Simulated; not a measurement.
Ca₄As₂O (I4/mmm) from a database structure at its r2SCAN geometry, run at 2 levels of theory. No magnetic order and no zero-point or thermal motion.

The PBE+SOC input:
```yaml
crystal:
  lattice:
    - [-2.2670210088, 2.2670210088, 7.6956043549]
    - [2.2670210088, -2.2670210088, 7.6956043549]
    - [2.2670210088, 2.2670210088, -7.6956043549]
  atoms:
    - { symbol: Ca, position: [0.6712632636, 0.6712632636, 0.0] }
    - { symbol: Ca, position: [0.3287367364, 0.3287367364, 0.0] }
    - { symbol: Ca, position: [0.0, 0.5, 0.5] }
    - { symbol: Ca, position: [0.5, 0.0, 0.5] }
    - { symbol: As, position: [0.8629732268, 0.8629732268, 0.0] }
    - { symbol: As, position: [0.1370267732, 0.1370267732, 0.0] }
    - { symbol: O, position: [0.5, 0.5, 0.0] }
kpoints:
  mp_grid: { grid: [8, 8, 8] }
  band_path:
    path:
      - [0.0, 0.0, 0.0]
      - [0.0, 0.0, 0.5]
      - [0.25, 0.25, 0.25]
      - [0.0, 0.5, 0.0]
      - [0.5, 0.5, -0.5]
      - [0.2716952987, 0.7283047013, -0.2716952987]
      - [-0.2716952987, 0.2716952987, 0.2716952987]
      - [-0.0433905975, 0.0433905975, 0.5]
      - [0.5, 0.5, -0.0433905975]
    npoints: 1
hamiltonian:
  xc: pbe
scf:
  occupations: { method: fermi_dirac, width: 0.02 }
  n_extra_bands: 10
magnetization:
  noncollinear: true
  spin_orbit: true
output:
  forces: true
  stress: true
  eigenvalues: true
  write_density: true
  write_potential: true
  elf: true
  volumetric_format: npy
```

Main results, then, where recorded, the levels near the gap in eV from the Fermi energy (columns number the bands from 0), one row a point of the path (Γ, X, P, N, M, S, S₀, R, G):
```
Crystal: 7 atoms, lattice volume = 158.203 Å³
Symmetry: 16 space group operations + 16 with time reversal
Magnetic group: BNS 139.532 (UNI 1192)
```
```
Basis set: ecut = 420 eV, 3105 PW (Γ), FFT grids on a1−a2, a2, a1+a3
k-points: 59 of 512
SCF 1 converged in 10 iterations: F = -17557.100913 eV  dr2 = 2.97e-8
Free energy (F): -17557.100913 eV
Fermi energy:    8.702701 eV
--- Forces (eV/Å), atoms counted from 1 ---
  atom   1  Ca      0.00000      0.00000      0.04212
  atom   2  Ca      0.00000      0.00000    -0.04212
  atom   3  Ca      0.00000      0.00000      0.00000
  atom   4  Ca      0.00000      0.00000      0.00000
  atom   5  As      0.00000      0.00000    -0.04419
  atom   6  As      0.00000      0.00000      0.04419
  atom   7  O       0.00000      0.00000      0.00000
--- Stress (GPa, compression-positive) ---
        0.999833       0.000000       0.000000
        0.000000       0.999833       0.000000
        0.000000       0.000000       0.948626
  P = ⅓ Tr σ = 0.9828 GPa (9.828 kbar)
```
```tsv
band_68	band_69	band_70	band_71	band_72	band_73	band_74	band_75	band_76	band_77	band_78	band_79	band_80	band_81
-1.365	-1.365	-0.811	-0.811	-0.577	-0.577	-0.562	-0.562	0.977	0.977	1.390	1.390	1.396	1.396
-2.298	-2.298	-1.954	-1.954	-1.847	-1.847	-1.555	-1.555	1.161	1.161	1.503	1.503	2.470	2.470
-2.090	-2.090	-2.000	-2.000	-1.852	-1.852	-1.603	-1.603	1.322	1.322	1.326	1.326	2.469	2.469
-2.075	-2.075	-1.492	-1.492	-1.482	-1.482	-1.299	-1.299	1.805	1.805	2.035	2.035	2.295	2.295
-1.436	-1.436	-1.313	-1.313	-0.930	-0.930	-0.777	-0.777	0.557	0.557	1.128	1.128	1.525	1.525
-2.180	-2.180	-1.496	-1.496	-1.400	-1.400	-1.280	-1.280	1.713	1.713	2.099	2.099	2.127	2.127
-2.180	-2.180	-1.496	-1.496	-1.400	-1.400	-1.280	-1.280	1.713	1.713	2.099	2.099	2.127	2.127
-2.346	-2.346	-1.931	-1.931	-1.830	-1.830	-1.545	-1.545	1.180	1.180	1.535	1.535	2.510	2.510
-2.346	-2.346	-1.931	-1.931	-1.830	-1.830	-1.545	-1.545	1.180	1.180	1.535	1.535	2.510	2.510
```

With PBE+SOC the valence top lies at Γ and the conduction bottom at M, 1.12 eV higher; the smallest vertical gap, at M, is 1.33 eV.

Question: Another run on the same cell gave
```
Basis set: ecut = 500 eV, 4049 PW (Γ), FFT grids on a1−a2, a2, a1+a3
k-points: 59 of 512
SCF 1 converged in 8 iterations: F = -17595.513844 eV  dr2 = 2.53e-8
Free energy (F): -17595.513844 eV
Fermi energy:    7.901443 eV
--- Forces (eV/Å), atoms counted from 1 ---
  atom   1  Ca      0.00000      0.00000      0.00031
  atom   2  Ca      0.00000      0.00000    -0.00031
  atom   3  Ca      0.00000      0.00000      0.00000
  atom   4  Ca      0.00000      0.00000      0.00000
  atom   5  As      0.00000      0.00000      0.00030
  atom   6  As      0.00000      0.00000    -0.00030
  atom   7  O       0.00000      0.00000      0.00000
--- Stress (GPa, compression-positive) ---
        0.000549       0.000000       0.000000
        0.000000       0.000549       0.000000
        0.000000       0.000000      -0.000969
  P = ⅓ Tr σ = 0.0000 GPa (0.000 kbar)
```
```tsv
band_34	band_35	band_36	band_37	band_38	band_39	band_40
-0.795	-0.026	-0.026	0.000	2.015	2.446	2.522
-1.682	-1.302	-1.280	-0.925	2.209	2.565	3.594
-1.419	-1.419	-1.264	-0.969	2.378	2.378	3.595
-1.448	-0.867	-0.809	-0.683	2.874	3.118	3.400
-0.720	-0.720	-0.235	-0.235	1.585	2.238	2.584
-1.554	-0.861	-0.725	-0.684	2.783	3.184	3.241
-1.554	-0.861	-0.725	-0.684	2.783	3.184	3.241
-1.731	-1.273	-1.270	-0.916	2.229	2.597	3.634
-1.731	-1.273	-1.270	-0.916	2.229	2.597	3.634
```
Which level of theory gave it?

Answer: It is r2SCAN, on 8×8×8; the blocks that differ from the first input, but for the band path:
```yaml
hamiltonian:
  xc: r2scan
scf:
  occupations: { method: fixed }
  n_extra_bands: 5
```
(magnetization left out)
With r2SCAN the valence top lies at Γ and the conduction bottom at M, 1.58 eV higher; the smallest vertical gap, at M, is 1.82 eV. The mean stress is close to zero (0.00 GPa).

Totals of different functionals, or with and without spin-orbit coupling, can't be compared.

Only the levels marked +SOC include spin-orbit coupling.

Time and hardware: 5 timed runs behind this (inputs of 7 atoms) needed 11 to 78 s of wall time each (median 27 s), on 4 threads of Arm Neoverse V1. Among them: PBE band structure, 11 s; r2SCAN single point, 20 s; PBE relaxation, 27 s; r2SCAN relaxation, 62 s. Launch command: `dft run input.yaml --threads 4 --pin off --max-ram 5529MiB --backend cpu --events-out ev --progress --plain --runs-dir out`. Each time covers all that its run computed. The hosts were shared with other jobs. The program was a development build.
